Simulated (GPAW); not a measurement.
Write an ASE script for GPAW 26.7.0 that does the following.

```yaml
Task: single point
Functional: LDA
Potentials_or_basis: the program's PAW data sets (release 1.2.1) made for this functional
Cutoff: 450 eV
Basis: pw
k_mesh: 7 × 7 × 7
Occupations: fermi-dirac, width 0.05 eV
Spin: no spin polarisation
Maxiter: 120
Convergence: default
```

GeSe:

```xyz
2
Lattice="0.0000 2.8085 2.8085 2.8085 0.0000 2.8085 2.8085 2.8085 0.0000" Properties=species:S:1:pos:R:3 pbc="T T T"
Se    2.8085    2.8085    2.8085
Ge    0.0000    0.0000    0.0000
```

Measurements of this composition are mostly on another form, of space group No. 62.

One way to write it, as run:

run.py

```python
from ase.dft.bandgap import bandgap
from ase.io import write
from ase.spacegroup import crystal
from ase.units import GPa
from gpaw import GPAW, PW

# Se 4b
# Ge 4a
atoms = crystal(['Se', 'Ge'],
                basis=[[0.5, 0.0, 0.0],
                       [0.0, 0.0, 0.0]],
                spacegroup=225, setting=1,  # Fm-3m
                cellpar=[5.61690731, 5.61690731, 5.61690731, 90.0, 90.0, 90.0],
                primitive_cell=True)

calc = GPAW(mode=PW(450),
            xc='LDA',
            kpts={'size': (7, 7, 7), 'gamma': True},
            occupations={'name': 'fermi-dirac', 'width': 0.05},
            nbands=13,
            maxiter=120,
            txt='gpaw.txt')
atoms.calc = calc
energy = atoms.get_potential_energy()
forces = atoms.get_forces()
stress = atoms.get_stress()
calc.write('gs.gpw')
write('result.traj', atoms)
print(f'Energy: {energy:.6f} eV')
print('Forces (eV/A):')
print(forces.round(4))
print('Stress (GPa):', (stress / GPa).round(3))
print('Fermi level:', round(calc.get_fermi_level(), 4), 'eV')
print(f'Gap: {bandgap(calc)[0]:.4f} eV, direct: {bandgap(calc, direct=True)[0]:.4f} eV')
```

Potentials or basis: the program's PAW data sets (release 1.2.1) made for this functional, pw.

The run is started by

```console
$ OMP_NUM_THREADS=1 python run.py
```

It gave:

- Pressure: -3.8 GPa

Caveat: the cutoff is short for stress and forces, so pressures can be off by a GPa or more; this odd mesh misses L, where the gap lies, so gap, dielectric constants and Born charges aren't listed.

Wall time 4.6 s on 1 thread of Arm Neoverse V1, on a shared host, peak memory 0.13 GiB.
